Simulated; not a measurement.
Varying the input for YB2

All trials start from this input:

```yaml
crystal:
  lattice:
    - [3.3041995067, 0.0, 0.0]
    - [-1.6520997534, 2.861520712, 0.0]
    - [0.0, 0.0, 3.8465]
  atoms:
    - { symbol: "Y", position: [0.0, 0.0, 0.0] }
    - { symbol: B, position: [0.3333333333, 0.6666666667, 0.5] }
    - { symbol: B, position: [0.6666666667, 0.3333333333, 0.5] }
basis:
  ecutwfc: 420
kpoints:
  mp_grid: { grid: [6, 6, 4] }
hamiltonian:
  xc: pbe
scf:
  occupations: { method: gaussian, width: 0.1 }
output:
  forces: true
  stress: true
  eigenvalues: true
```

Command:

```bash
dft run input.yaml --threads 1 --pin off --max-ram 1331MiB --backend cpu --events-out ev --progress --plain --runs-dir out
```

The run converges in 6 SCF iterations on 21 irreducible k-points: pressure -0.58 GPa, no gap.

Settings here are deliberately varied, not converged. Each trial's input is given as a difference from the reference's; energies are extrapolated to zero smearing where there is one, and pressure is positive in compression. Charged cells sit in a uniform background, and their pressures hang on that convention.

**Question.** Trial 1:

```diff
 kpoints:
-  mp_grid: { grid: [6, 6, 4] }
+  mp_grid: { kspacing: 1.3 }
 scf:
-  occupations: { method: gaussian, width: 0.1 }
+  occupations: { method: gaussian, width: 0.17 }
+relax:
+  adjacent_minimum: "off"
+  f_tol: 0.008
+  max_steps: 30
+  cell: {}
```

How does this run end?

**Answer.** The relaxation ends after 9 steps and 56 SCF iterations, 51.3 meV per atom in free energy under its start, at 11.68 Å³/atom: energy 118 meV per atom above the reference, pressure 0.00 GPa, no gap.

**Question.** Trial 2 (volume scaled):

```diff
 crystal:
   lattice:
-    - [3.3041995067, 0.0, 0.0]
-    - [-1.6520997534, 2.861520712, 0.0]
-    - [0.0, 0.0, 3.8465]
+    - [3.1615566209, 0.0, 0.0]
+    - [-1.5807783105, 2.7379883492, 0.0]
+    - [0.0, 0.0, 3.6804459046]
 basis:
-  ecutwfc: 420
+  ecutwfc: 470
 scf:
-  occupations: { method: gaussian, width: 0.1 }
+  occupations: { method: tetrahedron_uncorrected }
```

What does the program give?

**Answer.** The run converges in 6 SCF iterations on 21 irreducible k-points: energy 164 meV per atom above the reference, pressure 27.55 GPa, no gap. It warns that the printed bands weren't solved further after the SCF.

**Question.** Trial 3:

```diff
+total_charge: -0.1
 basis:
-  ecutwfc: 420
+  ecutwfc: "20 Ry"
 hamiltonian:
+  hubbard: { sites: [{ species: "Y", l: d, u_eff: 7.7 }] }
```

How does this run end?

**Answer.** The run converges in 7 SCF iterations on 21 irreducible k-points: pressure 5.38 GPa (with the neutralising background of the charged cell), no gap. It warns that the cutoff lies under the recommended one, 420 eV for these potentials; that the count of filled bands differs between k-points. Under a U the state reached may not be the lowest.

**Question.** Trial 4:

```diff
 crystal:
   atoms:
-    - { symbol: B, position: [0.3333333333, 0.6666666667, 0.5] }
+    - { symbol: B, position: [0.333333, 0.666667] }
 basis:
-  ecutwfc: 420
+  ecutwfc: 160
 kpoints:
-  mp_grid: { grid: [6, 6, 4] }
+  mp_grid: { grid: [6, 6, 6] }
 hamiltonian:
+  dispersion: d4
 scf:
+  max_iter: 99
```

How does this run end?

**Answer.** The program refuses the input:

```text
Error: YAML parse error: error: line 8 column 20: invalid length 2, expected an array of length 3
```

Next try, with these keys changed back:

```diff
 crystal:
   atoms:
-    - { symbol: B, position: [0.333333, 0.666667] }
+    - { symbol: B, position: [0.3333333333, 0.6666666667, 0.5] }
```

The run converges in 6 SCF iterations on 28 irreducible k-points: pressure 0.51 GPa (unreliable at so low a cutoff), no gap. It warns that the cutoff lies under the recommended one, 420 eV for these potentials.

**Question.** Trial 5:

```diff
 basis:
-  ecutwfc: 420
+  ecutwfc: 500
 kpoints:
-  mp_grid: { grid: [6, 6, 4] }
+  mp_grid: { kspacing: 0.89 }
 hamiltonian:
-  xc: pbe
+  xc: r2scan
 scf:
-  occupations: { method: gaussian, width: 0.1 }
+  occupations: { method: tetrahedron_uncorrected }
```

What does the program give?

**Answer.** The run converges in 7 SCF iterations on 6 irreducible k-points: pressure -0.59 GPa, no gap. It warns that the printed bands weren't solved further after the SCF.

**Question.** Trial 6:

```diff
 scf:
-  occupations: { method: gaussian, width: 0.1 }
+  occupations: { method: methfessel_paxton, width: 0.039 }
```

What happens?

**Answer.** The run converges in 6 SCF iterations on 21 irreducible k-points: energy 0.08 meV per atom below the reference, pressure -0.59 GPa, no gap.

**Question.** Trial 7:

```diff
 kpoints:
-  mp_grid: { grid: [6, 6, 4] }
+  mp_grid: { grid: [9, 9, 6] }
 hamiltonian:
-  xc: pbe
+  xc: pbesol
```

What does the program give?

**Answer.** The run converges in 6 SCF iterations on 48 irreducible k-points: pressure -4.12 GPa, no gap.

**Question.** Trial 8:

```diff
 basis:
-  ecutwfc: 420
+  ecutwfc: "9 Ha"
 scf:
-  occupations: { method: gaussian, width: 0.1 }
+  occupations: { method: gaussian, width: 0.017 }
```

How does this run end?

**Answer.** The run converges in 6 SCF iterations on 21 irreducible k-points: energy 142 meV per atom above the reference, pressure -0.61 GPa (unreliable at so low a cutoff), no gap. It warns that the cutoff lies under the recommended one, 420 eV for these potentials.

**Question.** Trial 9 (volume scaled):

```diff
 crystal:
   lattice:
-    - [3.3041995067, 0.0, 0.0]
-    - [-1.6520997534, 2.861520712, 0.0]
-    - [0.0, 0.0, 3.8465]
+    - [3.4817283408, 0.0, 0.0]
+    - [-1.7408641704, 3.0152651922, 0.0]
+    - [0.0, 0.0, 4.0531656868]
 basis:
-  ecutwfc: 420
+  ecutwfc: 490
 scf:
-  occupations: { method: gaussian, width: 0.1 }
+  occupations: { method: tetrahedron }
+  max_iter: 30
+  convergence: { dr2_threshold: "1e-5 eV" }
```

What happens?

**Answer.** The run converges in 4 SCF iterations on 21 irreducible k-points: energy 136 meV per atom above the reference, pressure -19.40 GPa, no gap. It warns that the printed bands weren't solved further after the SCF; that the SCF threshold is loose for the forces; that the SCF threshold is loose for the stress; that forces and stress under tetrahedra may miss the energy's slope.

Wall-clock times with 3 atoms in the input, where recorded: PBE+D4 single point, 2.2 s; PBE single point (5 runs), 2.4 to 4.3 s each; PBE+U single point, 3.9 s; r2SCAN single point, 4.6 s; PBEsol single point, 6.1 s; PBE cell relaxation, 8.9 s. They ran on one thread (processor not recorded). Each time covers all that its run computed. The program was a development build.
